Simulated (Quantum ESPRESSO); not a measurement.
The system is NiTe2 (Melonite).

```
CELL_PARAMETERS angstrom
3.86100 0.00000 0.00000
-1.93050 3.34372 0.00000
0.00000 0.00000 5.29700
ATOMIC_POSITIONS crystal
Te 0.66667 0.33333 0.75000
Te 0.33333 0.66667 0.25000
Ni 0.00000 0.00000 0.00000
```

| Quantity | Value |
| --- | --- |
| Program | Quantum ESPRESSO 7.5 |
| Task | single point |
| Functional | PBE |
| Potentials or basis | SSSP 1.3 efficiency PBE |
| Cutoff | 748 eV |
| Density cutoff | 5987 eV |
| k mesh | 8 × 8 × 5 |
| Occupations | fermi-dirac, width 0.05 eV |
| Spin | collinear spin, ferromagnetic start |
| Starting moments | [0.0, 0.0, 1.0] μB |

On this cell: pressure 1.9 GPa; largest force 0.118 eV/Å; net moment 0.00 μB per cell; band gap on the k mesh none (metal or under the smearing width).

The same run follows on a disturbed copy (atoms moved at random, drawn with an rms of 0.05 Å):

```
Te Ni
1.0
     3.86100    0.00000    0.00000
    -1.93050    3.34372    0.00000
     0.00000    0.00000    5.29700
Te Ni
2 1
Direct
  0.67467 0.33846 0.75023
  0.32365 0.66880 0.25286
  0.98602 0.00587 0.99499
```

Question: What changes?

Answer: The energy (extrapolated to zero smearing) moves by +6.8 meV/atom; pressure 1.8 GPa; largest force 0.595 eV/Å; net moment 0.00 μB per cell; band gap on the k mesh none (metal or under the smearing width).

Forces in eV/Å, atoms in the order of the input:
```
Te  -0.365  0.056 -0.241
Te  -0.136  0.042 -0.064
Ni   0.501 -0.098  0.305
```

Stress tensor (GPa, compression positive):
```
 2.25 -0.51  0.69
-0.51  2.21 -0.06
 0.69 -0.06  0.97
```

Of two timed runs behind this (PBE single point; inputs of 3 atoms), the shorter needed 91 s of wall time and the longer 4.8 min, on 2 MPI ranks of Arm Neoverse V2. Launch command: `OMP_NUM_THREADS=1 mpirun -n 2 pw.x -nk 2 -in pw.in > pw.out`. The hosts were shared with other jobs, which can slow a run.
